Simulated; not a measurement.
## ZnS: what 8 defects on S sites do to their neighbours

Host: ZnS (wurtzite type, P6_3mc), a cell from the COD. Each run holds one defect in a supercell and relaxes the ions at the host's lattice; DFT with the program (plane waves and PAW, scalar-relativistic, PBE). Charged cells have a uniform background.

```
  defect  cell charge  atoms in the cell  neighbours in the host (Å)  after relaxing (Å)  change (%)  gap on the mesh (eV)
 vacancy           +2                 31           4 Zn at 2.31–2.40                   ?           ?                     ?
 N for S           -1                 32           4 Zn at 2.31–2.40                1.98       -15.3                   1.8
 P for S           -1                 32           4 Zn at 2.31–2.40                2.26        -3.2                   1.5
Cl for S            0                 48           4 Zn at 2.31–2.40           2.51–2.54        +7.9                  none
Cl for S           +1                 32           4 Zn at 2.31–2.40           2.53–2.60        +8.9                   2.1
Se for S            0                 32           4 Zn at 2.31–2.40                2.41        +3.4                   2.2
Br for S           +1                 48           4 Zn at 2.31–2.40           2.59–2.65       +12.0                   2.2
Te for S            0                 32           4 Zn at 2.31–2.40           2.52–2.55        +8.3                   1.8
```

(1) Estimate the withheld values for vacancy (+2).

Results:

(1) after relaxing (Å): 2.75–2.95; change (%): +19.7; gap on the mesh (eV): 1.3. The neighbours move outwards for vacancy (+2), Cl for S (0), Cl for S (+1), Se for S, Br for S (+1) and Te for S. They move inwards for N for S (-1) and P for S (-1). The widest shell is that of vacancy (+2) (+19.7 %), the tightest that of N for S (-1) (-15.3 %). Over the substituted atoms the rank correlation of the mean distance with the covalent radius of the new atom is 0.44; the charge of the cells differs too.

The perfect cells hold 32 to 48 atoms, so the defects feel their images, and rows with different cells compare less closely. No gap above 0.1 eV remains in the cell of Cl for S (0), so the state there may be spread over the cell or only partly filled; the count of electrons, a small gap of the host in PBE or the small cell can cause that. The calculated pressure of the neutral cells reaches 4 GPa. The atoms started on their sites, so minima off the site may be missed. Runs in which the defect rebuilt its surroundings (a neighbour moved by more than 0.75 Å, or the shell split) are left out, so the table shows the tamer cases.

Time and hardware: 8 timed runs behind this (inputs of 31 to 48 atoms) took 5.5 to 14 min of wall time each (median 6.8 min), on 1 to 4 threads of various AMD EPYC and Arm Neoverse processors (where recorded). Launch command of the longest: `dft run input.yaml --threads 4 --pin off --max-ram 10240MiB --backend cpu --events-out ev --progress --plain --runs-dir out`. Some machines were shared with other jobs. The program was a development build.
